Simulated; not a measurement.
In₂Au: enthalpy against pressure

In₂Au, Fm-3m, a = 6.695 Å. The structure is a COD entry; whether it is the stable form wasn't checked. The program: PBE, PAW, 420 eV, Γ-centred 12×12×12 mesh on 3 atoms, Gaussian smearing 0.10 eV; no spin polarisation. Cell and atoms are relaxed at each pressure, and no other structure is tried, so the rows at high pressure may lie past a change of phase. y is the enthalpy over the state at zero pressure; there V0 = 25.004 Å³/atom. The pressures are the targets, met within 0.07 GPa.

| P (GPa) | y (eV/atom) |
| --- | --- |
| -3.0 | -0.4835 |
| 0.0 | 0.0000 |
| 3.0 | 0.4566 |
| 8.0 | 1.1742 |
| 15.0 | ? |
| 30.0 | 3.9970 |
| 60.0 | 7.3915 |

Question: Fit y = c1 P + c2 P² + c3 P³ to the other rows, say what c1 and c2 mean, and predict the missing value.

Answer: Least squares on the rows shown. y = 0.15462 P − 0.00090455 P² + 6.3473×10⁻⁶ P³. Since dH/dP = V, c1 is V0: 0.15462 eV/GPa × 160.2 = 24.770 Å³ against 25.004; c2 = −V0/(2B0) gives B0 = 85 GPa, where a Birch–Murnaghan fit to the volumes of the same runs (not shown) gives 52 GPa: a cubic over this range folds the higher terms into c2. Above P = −c2/(3 c3) = 48 GPa the cubic's slope, the volume, would rise with pressure, so the form fails there. At P = 15.0 the fit asked for gives 2.1372 eV/atom. The run gave 2.1194 eV/atom, so the fit is 0.0178 eV/atom too high, 0.23 % of the span of the series, against an rms of 0.0063 eV/atom on the fitted rows. With a term in P⁴ added, a fit to the same known rows predicts 2.1108 eV/atom, a smaller miss on the other side.

Spin–orbit coupling is left out, which can shift energies with elements as heavy as these.

Cost: 7 of the runs behind this (inputs of 3 atoms) needed 9 to 35 s of wall time each (median 29 s), on 1 to 2 threads of Arm Neoverse V2 (where recorded). Among them: PBE cell relaxation, 9 s on 2 threads. Some hosts were shared, and the program was a development build.
